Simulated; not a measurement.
## BaAg2S2, settings compared

The command:

```bash
dft run input.yaml --threads 1 --pin off --max-ram 2560MiB --backend cpu --events-out ev --progress --plain --runs-dir out
```

input.yaml:

```yaml
crystal:
  lattice:
    - [4.456319, 0.0, 0.0]
    - [-2.22816, 3.859288, 0.0]
    - [0.0, 0.0, 7.309339]
  atoms:
    - { symbol: Ba, position: [0.0, 0.0, 0.0] }
    - { symbol: Ag, position: [0.3333, 0.6667, 0.6225] }
    - { symbol: Ag, position: [0.6667, 0.3333, 0.3775] }
    - { symbol: S, position: [0.3333, 0.6667, 0.2529] }
    - { symbol: S, position: [0.6667, 0.3333, 0.7471] }
  symmetry: { tolerance: 0.0003 }
kpoints:
  mp_grid: { grid: [5, 5, 3], shift: [0, 0, 0] }
magnetization:
  spin_polarized: false
scf:
  occupations: { method: methfessel_paxton, width: 0.0879 }
hamiltonian:
  pseudopotentials: { kind: paw }
  xc: r2scan
basis:
  ecutwfc: 500
output:
  forces: true
  stress: true
  eigenvalues: true
  write_density: true
  write_potential: true
  elf: true
  volumetric_format: npy
relax:
  max_steps: 40
  cell: {}
```

Origin of the cell: a database entry, scaled a little.

Output of this run (shortened):

```
Warning: the atoms were moved onto the symmetric positions of the space group found under crystal.symmetry.tolerance 3.0e-4 (fractional; no operation is sought that the atoms, as they stand i […]
Pseudopotentials: kind: paw
Pseudopotential: Ba, paw, valence charge 10, recommended cutoff 500 eV (meta_gga), Ba.paw
Pseudopotential: Ag, paw, valence charge 19, recommended cutoff 500 eV (meta_gga), Ag.paw
Pseudopotential: S, paw, valence charge 6, recommended cutoff 500 eV (meta_gga), S.paw
Functional definition: r2SCAN
  exchange = r2scan_x(k0 = k0, k1 = k1, a1 = a1)
  correlation = r2scan_c
Crystal: 5 atoms, lattice volume = 125.708 Å³
Basis set: ecut = 500 eV, 3189 PW (Γ), exchange–correlation on 144×144×216 points (64 copies of the dense FFT grid, shifted against one another)
Bands: 36, of which v1, the nominal top of the filled ones, is band 30 counted from 1 (29 counted from 0)
[… 12 lines left out …]
Initial density: superposition of atomic densities (neutral atoms: chi_scale 0, normalization atom), corrected by the library's trained network
Functional: x = r2scan, c = r2scan; τ floored in thin density (d = 2e-4 eV/Å³)
SCF iter   1: F=—  HF=-22989.157571 eV  Δρ=7.81e-3  dr2=9.35e-2  dr2_τ=1.27e-2
SCF iter   2: F=—  HF=-22989.201015 eV  S|Δr|=    0.00e0  Δρ=3.69e-3  dr2=1.12e-2  dr2_τ=1.78e-3  defer=15
SCF iter   3: F=—  HF=-22989.200576 eV  S|Δr|=    0.00e0  Δρ=1.53e-3  dr2=2.49e-3  dr2_τ=1.11e-4  defer=15
SCF iter   4: F=—  HF=-22989.200429 eV  S|Δr|=    0.00e0  Δρ=2.75e-4  dr2=8.65e-5  dr2_τ=4.93e-6  defer=15
SCF iter   5: F=—  HF=-22989.200480 eV  S|Δr|=    0.00e0  Δρ=6.19e-5  dr2=6.69e-6  dr2_τ=3.60e-7  defer=15
SCF iter   6: F=—  HF=-22989.200482 eV  S|Δr|=    0.00e0  Δρ=1.33e-5  dr2=3.45e-7  dr2_τ=1.22e-8  defer=15
SCF iter   7: F=-22989.200483 eV  HF=-22989.200483 eV  S|Δr|=    0.00e0  Δρ=3.68e-6  dr2=2.65e-8  dr2_τ=1.27e-9
relax step   1: F+E_penalty+E_count = -22989.200483 eV  Δ(F+E_penalty+E_count) = +0.000e0 eV  max|allowed force component| = 1.568e-1 eV/Å  Δτ_max = 0.0000 Å  P = -2.123 GPa  Ω = 125.708 Å³ […]
relax step   2: F+E_penalty+E_count = -22989.234659 eV  Δ(F+E_penalty+E_count) = -3.418e-2 eV  max|allowed force component| = 6.038e-2 eV/Å  Δτ_max = 0.0206 Å  P = +0.801 GPa  Ω = 119.075 Å³ […]
relax step   3: F+E_penalty+E_count = -22989.239413 eV  Δ(F+E_penalty+E_count) = -4.754e-3 eV  max|allowed force component| = 2.766e-2 eV/Å  Δτ_max = 0.0133 Å  P = -0.090 GPa  Ω = 120.879 Å³ […]
relax step   4: F+E_penalty+E_count = -22989.239727 eV  Δ(F+E_penalty+E_count) = -3.146e-4 eV  max|allowed force component| = 1.787e-2 eV/Å  Δτ_max = 0.0055 Å  P = -0.033 GPa  Ω = 120.730 Å³ […]
relax step   5: F+E_penalty+E_count = -22989.239952 eV  Δ(F+E_penalty+E_count) = -2.245e-4 eV  max|allowed force component| = 2.372e-3 eV/Å  Δτ_max = 0.0089 Å  P = +0.014 GPa  Ω = 120.585 Å³ […]
relax step   6: F+E_penalty+E_count = -22989.239002 eV  Δ(F+E_penalty+E_count) = +9.501e-4 eV  max|allowed force component| = 2.463e-3 eV/Å  Δτ_max = 0.0000 Å  P = +0.007 GPa  Ω = 120.585 Å³  stress off target by 2.92e-2 GPa […]
SCF 6 converged in 6 iterations: F = -22989.239002 eV  dr2 = 2.58e-11
basis re-selected at this cell: Δ(F+E_penalty+E_count) = +9.501e-4 eV, ΔP = -0.008 GPa vs the last step (what re-selecting the basis moved, of the pressure what is left beyond the Pulay corre […]
SCF converged after 6 iterations
Stability not checked: this state was not tested for a lower state beside it, because cold or Methfessel-Paxton smearing, or corrected tetrahedra, fill the levels in a way that the test cannot read (fill_not_monotonic; […]
Free energy (F): -22989.239002 eV
Harris-Foulkes:  -22989.239002 eV  (|F-HF|=7.28e-12)
Internal energy: -22989.239002 eV  (E = F + TS)
E sigma→0 (E₀):  -22989.239002 eV
Fermi energy:    9.619037 eV
--- Per-component energies (eV) ---
  E_band       = -776.019662
  E_kinetic    = 1439.801632
  E_local      = -7760.496662  (includes V_loc(G=0)·N_el)
  E_nonlocal   = 279.107441
  E_hartree    = 3489.324295
  E_xc         = -696.859891
  E_vxc        = -861.127664  (∫ρ·V_xc dr)
  E_paw        = -14319.123679  (= ΣΔE_a)
  E_vpaw       = -905.576252  (= ΣTr[D̂ρ^β])
  E_aug_tail   = 0.000130  (compensation charges beyond the density's cutoff)
  E_vtau       = 53.622905  (kinetic-family band-sum trace: ∫τ·v_τ [+ j·A + Jᵃ·Aᵃ] dr)
  E_ewald      = -5419.824530
  E_core_change = -1.167739  (= ΣΔE_core)
  E_smearing   = 0.000000  (= −TS)
  Σ components = -22989.239002   (vs F -22989.239002, Δ=0.00e0)
--- Forces (eV/Å), atoms counted from 1 ---
  atom   1  Ba     0.000000     0.000000     0.000000
  atom   2  Ag    -0.000000    -0.000000     0.002463
  atom   3  Ag     0.000000     0.000000    -0.002463
  atom   4  S      0.000000    -0.000000    -0.001012
  atom   5  S     -0.000000     0.000000     0.001012
  max |Σ_I F_I| component: 1.73e-17 eV/Å
--- Stress (GPa, compression-positive) ---
       -0.004697       0.000000      -0.000000
        0.000000      -0.004697      -0.000000
       -0.000000      -0.000000       0.029204
  P = ⅓ Tr σ = 0.0066 GPa (0.066 kbar)
--- Relaxed structure (5 steps of the walk, 5 accepted, 1 SCFs on fresh bases) ---
  F+E_penalty+E_count = -22989.239002 eV   max|allowed force component| = 2.463e-3 eV/Å   (the final SCF, on the basis selected at the relaxed cell)
  cell:  # Å, volume = 120.5849 Å³
    - [4.385926, 2.841e-7, -4.206e-18]
    - [-2.192963, 3.798323, 5.746e-18]
    - [-6.899e-18, 6.899e-18, 7.238354]
  atoms:
    - { symbol: Ba, position: [0.0, 0.0, 0.0] }
    - { symbol: Ag, position: [0.333333, 0.666667, 0.623491] }
    - { symbol: Ag, position: [0.666667, 0.333333, 0.376509] }
    - { symbol: S, position: [0.333333, 0.666667, 0.255941] }
    - { symbol: S, position: [0.666667, 0.333333, 0.744059] }
```

The same input was run again with these changes:

1. `scf.n_extra_bands` default → 8; `hamiltonian.xc` r2scan → revpbe; `scf.occupations.method` methfessel_paxton → fermi_dirac; `scf.occupations.width` 0.0879 → 0.15
2. `basis.ecutwfc` 500 → "44.1 Ry"; `scf.algorithm` default → direct_min
3. `kpoints.mp_grid.grid` [5, 5, 3] → [4, 4, 2]; `scf.n_extra_bands` default → 2; `relax.f_tol` default → 0.05; `relax.max_displacement` default → 0.5
4. `scf.mixing.preconditioner` default → ldos; `scf.occupations.width` 0.0879 → 0.1

```tsv
run	end	SCF iterations	volume (Å³/atom)	max force component (eV/Å)	moment (μB)	ΔE(σ→0) (meV/atom)
base	converged	38	24.12	0.002	–	0
1	converged	26	25.29	0.005	–	–
2	converged	44	24.11	0.002	–	-0.74
3	converged	39	24.12	0.003	–	2.20
4	converged	44	24.12	0.002	–	0.00
```

Energies are compared only where functional, datasets, charge and starting cell are the same.

Caveats of the base run: the relaxation held the start's symmetry, so the end may be a saddle point.

Run 1: forces of this functional can be a tenth off on datasets made under PBE.

The base run took 38 s on 1 thread of Intel(R) Xeon(R) Platinum 8375C CPU @ 2.90GHz (Ice Lake) (shared host), peak memory 0.8 GiB, from the program's own first density.
